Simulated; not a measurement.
System: PbSO3 (parent space group No. 11, strained and rattled), 10 atoms in the cell.

Theory: r²SCAN, plane waves, all-electron PAW datasets generated for the crystal, point nucleus (development build).

Cutoff 860 eV; k-mesh 3×2×2 Γ-centred; Fermi–Dirac smearing of 0.15 eV; no spin polarisation; no spin–orbit coupling.

```
Pb S O
1.0
     4.33824    0.05697   -0.04510
     0.06744    5.21640    0.01642
    -1.78648   -0.00372    6.08929
Pb S O
2 2 6
Direct
  0.11642 0.09445 0.35108
  0.82976 0.60080 0.78471
  0.55740 0.59916 0.22962
  0.38887 0.07559 0.88446
  0.20063 0.60409 0.20357
  0.73419 0.09283 0.91543
  0.65825 0.37806 0.38821
  0.26001 0.87211 0.74046
  0.25811 0.32917 0.73589
  0.67917 0.81595 0.38468
```

Q: What pressure does the calculation give?

A: The pressure is 13.00 GPa, so at these settings the cell is compressed and would expand.

Q: Which atom feels the largest force? Give all forces.

A: S4, 7.491 eV/Å.

```
atom  Fx (eV/Å)  Fy (eV/Å)  Fz (eV/Å)
 Pb1      0.184      0.359     -0.330
 Pb2     -0.248     -0.815      0.018
  S3     -0.500     -0.468     -0.074
  S4     -2.278      6.227      3.484
  O5     -1.171      0.416     -1.085
  O6      2.951     -0.305      0.265
  O7      1.011     -2.011      0.507
  O8     -0.650     -4.124     -3.821
  O9      0.234     -1.178      0.387
 O10      0.468      1.898      0.649
```

The stress includes the program's correction for the finite plane-wave basis.

The k-mesh is coarse, so these values belong to this mesh and can lie far from the converged ones. Spin–orbit coupling is left out, which matters for 6p elements such as Tl, Pb and Bi.
